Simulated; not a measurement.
**Settings compared: YbSi₂Ni₂**

Run with:

```bash
dft run input.yaml --threads 1 --pin off --max-ram 2560MiB --backend cpu --events-out ev --progress --plain --runs-dir out
```

input.yaml:

```yaml
crystal:
  lattice:
    - [-1.92955703, 1.92955703, 4.70663487]
    - [1.92955703, -1.92955703, 4.70663487]
    - [1.92955703, 1.92955703, -4.70663487]
  atoms:
    - { symbol: Ni, position: [0.75, 0.25, 0.5] }
    - { symbol: Ni, position: [0.25, 0.75, 0.5] }
    - { symbol: Si, position: [0.375, 0.375, 0.0] }
    - { symbol: Si, position: [0.625, 0.625, 0.0] }
    - { symbol: Yb, position: [0.0, 0.0, 0.0] }
kpoints:
  mp_grid: { grid: [7, 7, 7], shift: [0, 0, 0] }
magnetization:
  spin_polarized: true
scf:
  occupations: { method: fermi_dirac, width: 0.056 }
hamiltonian:
  pseudopotentials: { kind: paw }
  xc: pbe
basis:
  ecutwfc: 420
output:
  forces: true
  stress: true
  eigenvalues: true
relax:
  max_steps: 40
  cell: {}
```

Origin of the cell: a database entry, scaled a little.

Output of this run (shortened):

```
band count auto-derived: 42 (N_el = 68.0; filled up to band 34; 41 by the electrons, moments and atoms)
Pseudopotentials: kind: paw
Pseudopotential: Ni, paw, valence charge 18, recommended cutoff 420 eV (normal), Ni.paw
Pseudopotential: Si, paw, valence charge 4, recommended cutoff 420 eV (normal), Si.paw
Pseudopotential: Yb, paw, valence charge 24, recommended cutoff 420 eV (normal), Yb.paw
Functional definition: PBE
  exchange = pbe_x(kappa = kappa, mu = beta*pi^2/3)
  correlation = pbe_c(beta = beta)
Crystal: 5 atoms, lattice volume = 70.095 Å³
Basis set: ecut = 420 eV, 1371 PW (Γ), exchange–correlation on 80×80×80 points (8 copies of the dense FFT grid, shifted against one another)
Bands: 42, of which v1, the nominal top of the filled ones, is band 34 counted from 1 (33 counted from 0)
Symmetry: 16 space group operations
[… 8 lines left out …]
Initial density: superposition of atomic densities (chi_scale 0.1, normalization cell, long waves kept (reshape's long-wave potential 0.00 eV rms))
Functional: x = pbe(κ = 0.804, μ = 0.219515), c = pbe(β = 0.066725)
SCF iter   1: F=—  HF=-26756.019849 eV  Δρ=2.31e-1  dr2=1.63e2  dr2_m=0.00e0  M=0.000 μB ∫|m|=0.000 μB  defer=3
SCF iter   2: F=—  HF=-26778.540087 eV  Δρ=1.57e-1  dr2=4.98e1  dr2_m=0.00e0  M=0.000 μB ∫|m|=0.000 μB  defer=40
SCF iter   3: F=—  HF=-26756.496640 eV  Δρ=7.85e-2  dr2=1.24e1  dr2_m=0.00e0  M=0.000 μB ∫|m|=0.000 μB  defer=66
SCF iter   4: F=—  HF=-26750.164677 eV  Δρ=6.17e-2  dr2=7.15e0  dr2_m=0.00e0  M=0.000 μB ∫|m|=0.000 μB  defer=67
SCF iter   5: F=—  HF=-26747.102593 eV  Δρ=1.70e-1  dr2=1.62e1  dr2_m=7.81e0  M=4.059 μB ∫|m|=4.059 μB  defer=61
[… 29 lines left out …]
SCF iter  35: F=—  HF=-26749.646574 eV  Δρ=1.20e-4  dr2=3.65e-5  dr2_m=0.00e0  M=0.000 μB ∫|m|=0.000 μB  defer=57
SCF iter  36: F=—  HF=-26749.646564 eV  Δρ=4.65e-5  dr2=5.33e-6  dr2_m=0.00e0  M=0.000 μB ∫|m|=0.000 μB  defer=57
SCF iter  37: F=—  HF=-26749.646563 eV  Δρ=2.08e-5  dr2=1.30e-6  dr2_m=0.00e0  M=0.000 μB ∫|m|=0.000 μB  defer=57
SCF iter  38: F=—  HF=-26749.646563 eV  Δρ=9.79e-6  dr2=2.90e-7  dr2_m=0.00e0  M=0.000 μB ∫|m|=0.000 μB  defer=57
SCF iter  39: F=-26749.646563 eV  HF=-26749.646563 eV  Δρ=2.92e-6  dr2=2.42e-8  dr2_m=0.00e0  M=0.000 μB ∫|m|=0.000 μB
relax step   1: F+E_penalty+E_count = -26749.646563 eV  Δ(F+E_penalty+E_count) = +0.000e0 eV  max|allowed force component| = 1.997e-2 eV/Å  Δτ_max = 0.0000 Å  P = +9.497 GPa  Ω = 70.095 Å³  ( […]
relax step   2: F+E_penalty+E_count = -26749.772392 eV  Δ(F+E_penalty+E_count) = -1.258e-1 eV  max|allowed force component| = 4.166e-2 eV/Å  Δτ_max = 0.0173 Å  P = +2.454 GPa  Ω = 73.600 Å³ […]
relax step   3: F+E_penalty+E_count = -26749.782531 eV  Δ(F+E_penalty+E_count) = -1.014e-2 eV  max|allowed force component| = 1.948e-2 eV/Å  Δτ_max = 0.0047 Å  P = +0.284 GPa  Ω = 74.870 Å³ […]
relax step   4: F+E_penalty+E_count = -26749.782641 eV  Δ(F+E_penalty+E_count) = -1.094e-4 eV  max|allowed force component| = 8.239e-3 eV/Å  Δτ_max = 0.0000 Å  P = +0.017 GPa  Ω = 75.028 Å³ […]
relax step   5: F+E_penalty+E_count = -26749.784229 eV  Δ(F+E_penalty+E_count) = -1.589e-3 eV  max|allowed force component| = 7.499e-3 eV/Å  Δτ_max = 0.0000 Å  P = +0.041 GPa  Ω = 75.028 Å³  stress off target by 4.81e-2 GPa […]
SCF 6 converged in 11 iterations: F = -26749.784229 eV  dr2 = 2.90e-11
basis re-selected at this cell: Δ(F+E_penalty+E_count) = -1.589e-3 eV, ΔP = +0.023 GPa vs the last step (what re-selecting the basis moved, of the pressure what is left beyond the Pulay corre […]
SCF converged after 11 iterations
Magnetization: 0.0000 μB (34.0000 up, 34.0000 down)
Absolute magnetization: 0.0000 μB (∫|ρ↑−ρ↓|)
Spin contamination: 0.0000 ħ² per cell (⟨S²⟩ above its minimum at these occupations)
Per-site moments (μB) at R_I (Å): [(0.0, 0.949104), (0.0, 0.949104), (0.0, 0.949104), (0.0, 0.949104), (0.0, 1.258421)]
Free energy (F): -26749.784229 eV
Harris-Foulkes:  -26749.784229 eV  (|F-HF|=3.27e-11)
Internal energy: -26749.724962 eV  (E = F + TS)
E sigma→0 (E₀):  -26749.754596 eV
Entropy (-TS):   -0.059267 eV (-11.853 meV/atom)
Fermi energy:    14.222223 eV
--- Per-component energies (eV) ---
  E_band       = -558.710146
  E_kinetic    = 1015.388307
  E_local      = -14641.376115  (includes V_loc(G=0)·N_el)
  E_nonlocal   = 1856.010467
  E_hartree    = 6332.345829
  E_xc         = -450.689592
  E_vxc        = -525.435251  (∫ρ·V_xc dr)
  E_paw        = -11631.726331  (= ΣΔE_a)
  E_vpaw       = -927.990354  (= ΣTr[D̂ρ^β])
  E_aug_tail   = 0.000971  (compensation charges beyond the density's cutoff)
  E_ewald      = -9229.678499
  E_smearing   = -0.059267  (= −TS)
  Σ components = -26749.784229   (vs F -26749.784229, Δ=0.00e0)
--- Forces (eV/Å), atoms counted from 1 ---
  atom   1  Ni    -0.000000    -0.000000     0.000000
  atom   2  Ni     0.000000     0.000000     0.000000
  atom   3  Si     0.000000    -0.000000     0.007499
  atom   4  Si    -0.000000    -0.000000    -0.007499
  atom   5  Yb     0.000000     0.000000     0.000000
  max |Σ_I F_I| component: 8.50e-17 eV/Å
--- Stress (GPa, compression-positive) ---
        0.048110       0.000000       0.000000
        0.000000       0.048110       0.000000
       -0.000000       0.000000       0.026432
  P = ⅓ Tr σ = 0.0409 GPa (0.409 kbar)
--- Relaxed structure (4 steps of the walk, 4 accepted, 1 SCFs on fresh bases) ---
  F+E_penalty+E_count = -26749.784229 eV   max|allowed force component| = 7.499e-3 eV/Å   (the final SCF, on the basis selected at the relaxed cell)
  cell:  # Å, volume = 75.0275 Å³
    - [-1.976250, 1.976250, 4.802605]
    - [1.976250, -1.976250, 4.802605]
    - [1.976250, 1.976250, -4.802605]
  atoms:
    - { symbol: Ni, position: [0.750000, 0.250000, 0.500000] }
    - { symbol: Ni, position: [0.250000, 0.750000, 0.500000] }
    - { symbol: Si, position: [0.372672, 0.372672, 0.0] }
    - { symbol: Si, position: [0.627328, 0.627328, 0.0] }
    - { symbol: Yb, position: [0.0, 0.0, 0.0] }
```

The same input was run again with these changes:

1. `scf.initial_density.chi_scale` default → 0.1; `hamiltonian.hubbard` default → { sites: [{ species: Yb, l: f, u_eff: 4.0 }], double_counting: fll }
2. `basis.ecutrho_ratio` default → 8; `hamiltonian.xc` pbe → revpbe; `kpoints.mp_grid.grid` [7, 7, 7] → [4, 4, 4]
3. `scf.algorithm` default → direct_min; `kpoints.mp_grid.shift` [0, 0, 0] → [0.5, 0.5, 0.5]
4. `relax.f_tol` default → 1.0e-09; `relax.max_steps` 40 → 30; `scf.max_iter` default → 100

```json
{"run": "base", "end": "converged", "SCF iterations": "90", "volume (Å³/atom)": "15.01", "max force component (eV/Å)": "0.007", "moment (μB)": "0.00", "ΔE(σ→0) (meV/atom)": "0"}
{"run": "1", "end": "converged", "SCF iterations": "82", "volume (Å³/atom)": "15.22", "max force component (eV/Å)": "0.000", "moment (μB)": "0.00", "ΔE(σ→0) (meV/atom)": "–"}
{"run": "2", "end": "converged", "SCF iterations": "110", "volume (Å³/atom)": "15.24", "max force component (eV/Å)": "0.000", "moment (μB)": "0.00", "ΔE(σ→0) (meV/atom)": "–"}
{"run": "3", "end": "converged", "SCF iterations": "50", "volume (Å³/atom)": "14.99", "max force component (eV/Å)": "0.000", "moment (μB)": "0.00", "ΔE(σ→0) (meV/atom)": "-0.73"}
{"run": "4", "end": "relaxation steps ran out", "SCF iterations": "160", "volume (Å³/atom)": "–", "max force component (eV/Å)": "–", "moment (μB)": "–", "ΔE(σ→0) (meV/atom)": "–"}
```

Energies are compared only where functional, datasets, charge and starting cell are the same.

Not properties of the system: run 2 (too coarse or loose: `kpoints.mp_grid.grid` = [4, 4, 4]).

Caveats of the base run: f shells without a U or exact exchange are poorly placed; no moments, though an odd count or open d shells may carry them; no spin-orbit coupling, though heavy elements are present; spin is on but no moment was typed; the k mesh is coarse if the cell is a metal; the relaxation held the start's symmetry, so the end may be a saddle point.

Run 2: forces of this functional can be a tenth off on datasets made under PBE.

The base run took 46 s on 1 thread of Intel(R) Xeon(R) 6975P-C (Granite Rapids) (shared host), peak memory 0.59 GiB, from the program's own first density.
